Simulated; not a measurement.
The system is Cu3Ge.

```xyz
4
Lattice="2.7284 0.0000 0.0000 -1.3642 2.3628 0.0000 0.0000 0.0000 8.2695" Properties=species:S:1:pos:R:3 pbc="T T T"
Ge    0.0000    0.0000    0.0000
Cu    1.3642    0.7876    2.1310
Cu    1.3642    0.7876    6.1385
Cu    0.0000    0.0000    4.1347
```

The cell comes from a database or a generator and needn't be the stable form of this composition.

```yaml
Program: an electronic-structure code
Task: single point
Functional: PBEsol
Potentials_or_basis: all-electron LAPW, scalar-relativistic
Cutoff: 297 eV (chosen from the basis error)
Basis_error_allowed: 0.001 eV/atom
k_mesh: 11 × 11 × 4
Occupations: fermi-dirac, width 0.05 eV
Spin: no spin polarisation
```

On this cell: pressure -5.6 GPa; largest force 0.036 eV/Å; band gap on the k mesh none (metal or under the smearing width).

The same run follows on a disturbed copy (atoms moved at random, drawn with an rms of 0.05 Å):

```xyz
4
Lattice="2.7284 0.0000 0.0000 -1.3642 2.3628 0.0000 0.0000 0.0000 8.2695" Properties=species:S:1:pos:R:3 pbc="T T T"
Ge    0.0002   -0.0016    0.0394
Cu    1.3815    0.7872    2.1437
Cu    1.3518    0.7371    6.0882
Cu   -0.0279    0.0118    4.1713
```

Task: What changes?

Result: The energy (extrapolated to zero smearing) moves by +6.0 meV/atom; pressure -5.0 GPa; largest force 0.460 eV/Å; band gap on the k mesh none (metal or under the smearing width).

Forces on the atoms (eV/Å):
```
Ge   0.003 -0.012 -0.232
Cu  -0.040  0.018  0.167
Cu  -0.022  0.074  0.454
Cu   0.059 -0.081 -0.389
```

Stress tensor (GPa, compression positive):
```
-4.64 -0.21  0.09
-0.21 -5.24  0.36
 0.09  0.36 -5.17
```

Time and hardware: of two timed runs behind this (PBEsol single point; inputs of 4 atoms), the shorter needed 43 s of wall time and the longer 4.4 min, on 2 threads of Arm Neoverse V2. Launch command: `dft run input.yaml --threads 2 --pin off --max-ram 8192MiB --backend cpu --events-out ev --progress --plain --runs-dir out`. The hosts were shared, and the program was a development build.
